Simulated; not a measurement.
## AlGaAs$_{2}$: zone-centre modes

Computed with an electronic-structure code, DFT PBEsol, scalar-relativistic, plane waves, PAW. Cutoff 420 eV, Γ-centred 12×12×12 k-points, Gaussian smearing of 0.05 eV. No spin polarisation.

The undisturbed cell (as given, not relaxed at this level, and it needn't be the usual structure):

```
Al Ga As
1.0
     2.00566    1.15797    6.54588
    -2.00566    1.15797    6.54588
     0.00000   -2.31594    6.54588
Al Ga As
1 1 2
Direct
  0.99976 0.99976 0.99976
  0.50013 0.50013 0.50013
  0.12484 0.12484 0.12484
  0.62527 0.62527 0.62527
```

Harmonic modes by finite displacements of 0.02 Å, without the LO–TO term.

Task: At this geometry, is the structure stable against these modes?

Result: Yes: no mode is imaginary beyond 10 cm⁻¹, and only the three translations lie near zero.

Task: List the wavenumbers in cm⁻¹.

Result: 0, 0, 0, 64, 64, 206, 241, 253, 253, 354, 354, 358.

Cost: 1 run of about 10 core-minutes, on Intel Xeon Platinum 8124M (Skylake/Cascade Lake) (shared hosts).